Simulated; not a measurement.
Cr$_{2}$FeO$_{4}$: input and output

Input file of the program:

```yaml
crystal:
  lattice:
    - [0.0, 4.23870257, 4.23870257]
    - [4.23870257, 0.0, 4.23870257]
    - [4.23870257, 4.23870257, 0.0]
  atoms:
    - { symbol: Fe, position: [0.125, 0.125, 0.125] }
    - { symbol: Fe, position: [0.875, 0.875, 0.875] }
    - { symbol: Cr, position: [0.5, 0.5, 0.5] }
    - { symbol: Cr, position: [0.0, 0.5, 0.5] }
    - { symbol: Cr, position: [0.5, 0.5, 0.0] }
    - { symbol: Cr, position: [0.5, 0.0, 0.5] }
    - { symbol: O, position: [0.26265, 0.26265, 0.26265] }
    - { symbol: O, position: [0.28795, 0.73735, 0.73735] }
    - { symbol: O, position: [0.26265, 0.26265, 0.71205] }
    - { symbol: O, position: [0.73735, 0.28795, 0.73735] }
    - { symbol: O, position: [0.71205, 0.26265, 0.26265] }
    - { symbol: O, position: [0.73735, 0.73735, 0.73735] }
    - { symbol: O, position: [0.26265, 0.71205, 0.26265] }
    - { symbol: O, position: [0.73735, 0.73735, 0.28795] }
  symmetry: { tolerance: 0.0003 }
kpoints:
  mp_grid: { grid: [5, 5, 5], shift: [0, 0, 0] }
  band_path:
    path:
      - [0.0, 0.0, 0.0]
      - [0.5, 0.0, 0.5]
      - [0.625, 0.25, 0.625]
      - [0.375, 0.375, 0.75]
      - [0.0, 0.0, 0.0]
      - [0.5, 0.5, 0.5]
      - [0.5, 0.25, 0.75]
      - [0.5, 0.0, 0.5]
    npoints: 8
magnetization:
  spin_polarized: false
scf:
  occupations: { method: cold, width: 0.0232 }
  lower_state_search: "off"
  max_iter: 200
hamiltonian:
  pseudopotentials: { kind: paw }
  xc: r2scan
basis:
  ecutwfc: 500
  fft_grid_basis: typed
output:
  forces: true
  stress: true
  eigenvalues: true
  bader: true
  populations: true
  elf: true
  write_potential: true
  volumetric_format: npy
  dos:
    e_range: [-12, 8]
    de: 0.05
    projected: { site_lists: { Cr: [Cr], Fe: [Fe], O: [O] } }
checkpoint:
  read: saved_state
```

The saved state is an earlier solution for the same cell, perhaps on another mesh. 

Excerpt of what it printed:

```
Pseudopotentials: kind: paw
Pseudopotential: Fe, paw, valence charge 16, recommended cutoff 500 eV (meta_gga), Fe.paw
Pseudopotential: Cr, paw, valence charge 14, recommended cutoff 500 eV (meta_gga), Cr.paw
Pseudopotential: O, paw, valence charge 6, recommended cutoff 500 eV (meta_gga), O.paw
Functional definition: r2SCAN
  exchange = r2scan_x(k0 = k0, k1 = k1, a1 = a1)
  correlation = r2scan_c
Crystal: 14 atoms, lattice volume = 152.310 Å³
Basis set: ecut = 500 eV, 3839 PW (Γ), exchange–correlation on 180×180×180 points (64 copies of the dense FFT grid, shifted against one another)
Bands: 82, of which v1, the nominal top of the filled ones, is band 68 counted from 1 (67 counted from 0)
Symmetry: 48 space group operations
Space group: Fd-3m (ITA 227), of the structure as read, at distance tolerance 1.6e-3 Å
k-points: 10 of 125
Initial density: read from a saved state, or passed on in memory by an earlier SCF of this step, an earlier step, the calling program or the single point that the run made first
Functional: x = r2scan, c = r2scan; τ floored in thin density (d = 2e-4 eV/Å³)
SCF iter   1: F=—  Δρ=1.30e-2  dr2=2.18e-1  dr2_τ=2.78e-2
SCF iter   2: F=—  S|Δr|=    0.00e0  Δρ=2.09e-3  dr2=8.71e-3  dr2_τ=5.47e-4
SCF iter   3: F=—  S|Δr|=    0.00e0  Δρ=1.99e-3  dr2=7.79e-3  dr2_τ=9.58e-5
SCF iter   4: F=—  S|Δr|=    0.00e0  Δρ=2.25e-3  dr2=9.55e-3  dr2_τ=1.32e-4
SCF iter   5: F=—  S|Δr|=    0.00e0  Δρ=9.73e-4  dr2=1.89e-3  dr2_τ=2.47e-5
SCF iter   6: F=—  S|Δr|=    0.00e0  Δρ=4.13e-4  dr2=3.45e-4  dr2_τ=4.27e-6
SCF iter   7: F=—  S|Δr|=    0.00e0  Δρ=1.11e-4  dr2=2.74e-5  dr2_τ=2.96e-7
SCF iter   8: F=—  S|Δr|=    0.00e0  Δρ=3.90e-5  dr2=3.28e-6  dr2_τ=3.92e-8
SCF iter   9: F=—  S|Δr|=    0.00e0  Δρ=4.32e-5  dr2=3.86e-6  dr2_τ=3.96e-8
SCF iter  10: F=—  S|Δr|=    0.00e0  Δρ=9.27e-6  dr2=1.89e-7  dr2_τ=3.83e-9
SCF iter  11: F=-27046.4879 eV  S|Δr|=    0.00e0  Δρ=2.43e-6  dr2=1.26e-8  dr2_τ=3.06e-10
Free energy (F): -27046.4879 eV
Harris-Foulkes:  -27046.4879 eV  (|F-HF|=1.12e-8)
Internal energy: -27046.4834 eV  (E = F + TS)
E sigma→0 (E₀):  -27046.4864 eV
Entropy (-TS):   -0.0044 eV (-0.318 meV/atom)
Fermi energy:    11.5053 eV
--- Per-component energies (eV) ---
  E_band       = -1771.0945
  E_kinetic    = 3442.8931
  E_local      = -14292.0072  (includes V_loc(G=0)·N_el)
  E_nonlocal   = 1152.6614
  E_hartree    = 5832.8123
  E_xc         = -1345.7133
  E_vxc        = -1951.8545  (∫ρ·V_xc dr)
  E_paw        = -8841.1797  (= ΣΔE_a)
  E_vpaw       = -1913.5053  (= ΣTr[D̂ρ^β])
  E_aug_tail   = 0.0095  (compensation charges beyond the density's cutoff)
  E_vtau       = 125.0799  (kinetic-family band-sum trace: ∫τ·v_τ [+ j·A + Jᵃ·Aᵃ] dr)
  E_ewald      = -12994.0358
  E_core_change = -1.9238  (= ΣΔE_core)
  E_smearing   = -0.0044  (= −TS)
--- Forces (eV/Å), atoms counted from 1 ---
  atom   1  Fe     0.0000     0.0000     0.0000
  atom   2  Fe     0.0000     0.0000     0.0000
  atom   3  Cr     0.0000     0.0000     0.0000
  atom   4  Cr     0.0000     0.0000     0.0000
  atom   5  Cr     0.0000     0.0000     0.0000
  atom   6  Cr     0.0000     0.0000     0.0000
  atom   7  O     -0.6175    -0.6175    -0.6175
  atom   8  O      0.6175    -0.6175    -0.6175
  atom   9  O      0.6175     0.6175    -0.6175
  atom  10  O     -0.6175     0.6175    -0.6175
  atom  11  O     -0.6175     0.6175     0.6175
  atom  12  O      0.6175     0.6175     0.6175
  atom  13  O      0.6175    -0.6175     0.6175
  atom  14  O     -0.6175    -0.6175     0.6175
--- Stress (GPa, compression-positive) ---
      -24.9534       0.0000       0.0000
        0.0000     -24.9534       0.0000
        0.0000       0.0000     -24.9534
  P = ⅓ Tr σ = -24.9534 GPa (-249.534 kbar)
--- Löwdin populations: 14 sites ---
  site symbol       q [e]
     0     Fe     15.0358
     1     Fe     15.0358
     2     Cr     12.8903
     3     Cr     12.8903
     4     Cr     12.8903
     5     Cr     12.8903
     6      O      6.7274
     7      O      6.7274
     8      O      6.7274
     9      O      6.7274
    10      O      6.7274
    11      O      6.7274
    12      O      6.7274
    13      O      6.7274
  spilling = 0.0040 (of n_electrons = 136.0000)
--- Bader charges: 14 sites ---
  site symbol  charge [e]  shift [e]
     0     Fe      1.2595     0.0009
     1     Fe      1.2595     0.0009
     2     Cr      1.7581     0.0011
     3     Cr      1.7580     0.0011
     4     Cr      1.7581     0.0011
     5     Cr      1.7581     0.0011
     6      O     -1.1939     0.0008
     7      O     -1.1939     0.0008
     8      O     -1.1939     0.0008
     9      O     -1.1939     0.0008
    10      O     -1.1939     0.0008
    11      O     -1.1939     0.0008
    12      O     -1.1939     0.0008
    13      O     -1.1939     0.0008
```

Absolute energies hang on the potentials; compare differences alone.

Origin: a database entry at a rescaled volume. Caveats: no spin polarisation, so a magnetic state may lie lower; atoms or cell far from equilibrium.

Time and hardware: the run behind this (14 atoms in its input) took 2.7 min (wall time) on one thread (processor not recorded). The program was a development build.
